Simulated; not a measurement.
The system is LuC2.

```xyz
3
Lattice="-1.7830 1.7830 3.0290 1.7830 -1.7830 3.0290 1.7830 1.7830 -3.0290" Properties=species:S:1:pos:R:3 pbc="T T T"
Lu    0.0000    0.0000    0.0000
C     0.0000    0.0000    2.3751
C     0.0000    0.0000    3.6828
```

The cell comes from a database or a generator and needn't be the stable form of this composition.

Program: an electronic-structure code. Alike in all runs: potentials or basis all-electron LAPW, scalar-relativistic; no spin polarisation; cell as given; k mesh 10 × 10 × 10; smearing fermi-dirac 0.05 eV.

Problem. Order these runs on this cell by their pressure, lowest first.
A. level r2SCAN; cutoff (eV) 565; basis error allowed 0.002 eV/atom
B. level LDA; cutoff (eV) 570; basis error allowed 0.002 eV/atom
C. level PBEsol; cutoff (eV) 621; basis error allowed 0.001 eV/atom

Solution. B (-9.5 GPa), C (-5.1 GPa), A (-2.4 GPa).

Not every run made on this cell is shown here.

Timing: 3 timed runs behind this (inputs of 3 atoms) needed 42 to 58 s of wall time each, on 2 threads of Arm Neoverse V2 or Intel Xeon Platinum 8375C (Ice Lake). The hosts were shared, so the times are rough. The program was a development build.
